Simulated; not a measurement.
Method: DFT PBE, scalar-relativistic, plane waves, PAW. Cutoff 420 eV, Γ-centred meshes of about 0.25 Å⁻¹ or finer for metals and 0.3 Å⁻¹ for insulators (2π included), Gaussian smearing. No spin polarisation.

All energies are static (0 K, no zero-point motion).

Two forms of ZrC were relaxed alike.

1.

```xyz
2
Lattice="0.0000 2.3543 2.3543 2.3543 0.0000 2.3543 2.3543 2.3543 0.0000" Properties=species:S:1:pos:R:3 pbc="T T T"
Zr    2.3543    2.3543    2.3543
C     0.0000    0.0000    0.0000
```

2.

```xyz
4
Lattice="3.8907 0.0000 0.0000 -1.9454 3.3695 0.0000 0.0000 0.0000 4.7072" Properties=species:S:1:pos:R:3 pbc="T T T"
Zr    1.9454    1.1232    3.5304
Zr    0.0000    2.2463    1.1768
C     1.9454    1.1232    1.1768
C     0.0000    2.2463    3.5304
```

Problem. Which would you expect to be lower, and how large is the difference?

Solution. Cell 1 is lower, by 263 meV/atom. Cell 1 has the rock salt type, space group Fm-3m (No. 225), 13.0 Å³/atom and no gap on its mesh; cell 2 has space group P6_3/mmc (No. 194), 15.4 Å³/atom and no gap. Counting C atoms around Zr (those within 1.25 times the shortest such distance or 1.15 times the sum of covalent radii), cell 1 has Zr 6 and cell 2 has Zr 5. The denser one is the lower, and pressure would at first widen the difference. Both come from trial cells of a structure search. Cell 1 has the structure into which a cell as deposited in COD relaxes.

Trial moments fell under 0.15 μB along the way in Fm-3m and P6_3/mmc; another start might hold them. With atoms moved at random, cell 1 came back. Cell 2 had no clear such test and can be a saddle point.

Wall time of the runs, where recorded: PBE single point (2 runs, 2 to 4 atoms), 1.8 to 6.6 s each on one thread; PBE cell relaxation (4 runs, 2 to 4 atoms), 13 to 20 s each on one thread; PBE phonon run, 6.1 min on 3 threads. They ran on Arm Neoverse V1. Launch command of the longest: `dft run input.yaml --threads 3 --pin off --max-ram 7680MiB --backend cpu --events-out ev --progress --plain --runs-dir out`. Each time covers all that its run computed. The hosts were shared, so the times are rough. The program was a development build.
